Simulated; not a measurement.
Crystal: BW.

```xyz
4
Lattice="1.5809 -4.2411 0.0000 1.5809 4.2411 0.0000 0.0000 0.0000 3.0951" Properties=species:S:1:pos:R:3 pbc="T T T"
W     1.5809    3.0145    0.7738
W     1.5809   -3.0145    2.3213
B     1.5809    0.5176    0.7738
B     1.5809   -0.5176    2.3213
```

The cell comes from a database or a generator and needn't be the stable form of this composition.

```yaml
Program: an electronic-structure code
Task: relaxation of cell and atoms
Functional: revPBE
Dispersion: D3(BJ)
Potentials_or_basis: built-in PAW
Cutoff: "420 eV (not typed: the program's choice for these potentials)"
k_mesh: 9 × 9 × 9
Occupations: fermi-dirac, width 0.05 eV
Spin: no spin polarisation
```

At the start: volume 10.38 Å³/atom.

**Question.** Where does the relaxation end?

**Answer.** It ends after 7 steps and the volume is 10.14 Å³/atom (-2.3 %); space group Cmcm (No. 63, to 0.05 Å).

The path:
```
step  energy change (eV)  largest force (eV/Å)  volume (Å³)
   1              0.0000                0.0920        41.50
   2             -0.0256                0.0259        40.63
   3             -0.0259                0.0211        40.55
   4             -0.0260                0.0041        40.55
   5             -0.0250                0.0039        40.55
   6             -0.0250                0.0003        40.55
   7             -0.0250                0.0003        40.55
```

Final structure:
```cif
data_structure
_symmetry_space_group_name_H-M 'P 1'
_symmetry_Int_Tables_number 1
_cell_length_a 4.4952
_cell_length_b 4.4952
_cell_length_c 3.0682
_cell_angle_alpha 90.000
_cell_angle_beta 90.000
_cell_angle_gamma 139.150
_cell_volume 40.55
loop_
_atom_site_label
_atom_site_type_symbol
_atom_site_fract_x
_atom_site_fract_y
_atom_site_fract_z
_atom_site_occupancy
W1 W 0.14513 0.85487 0.25000 1
W2 W 0.85487 0.14513 0.75000 1
B1 B 0.43867 0.56133 0.25000 1
B2 B 0.56133 0.43867 0.75000 1
```

Caveat: the plane-wave basis is chosen anew once the cell has moved, so the energies of steps on either side of that aren't comparable; pairwise dispersion overbinds metals, which lowers pressure and volume; the PAW data sets come from PBE, with cores solved anew for the run's functional, which leaves a small shift of forces and pressure.

Run time: a run of the revPBE+D3(BJ) cell relaxation behind this (4 atoms in its input) took 31 s of wall time on one thread of Intel Xeon at 2.3 GHz, with a peak memory of 0.43 GiB. Launch command: `dft run input.yaml --threads 1 --pin off --max-ram 3584MiB --backend cpu --events-out ev --progress --plain --runs-dir out`. The host was shared, so the time is rough. The program was a development build.
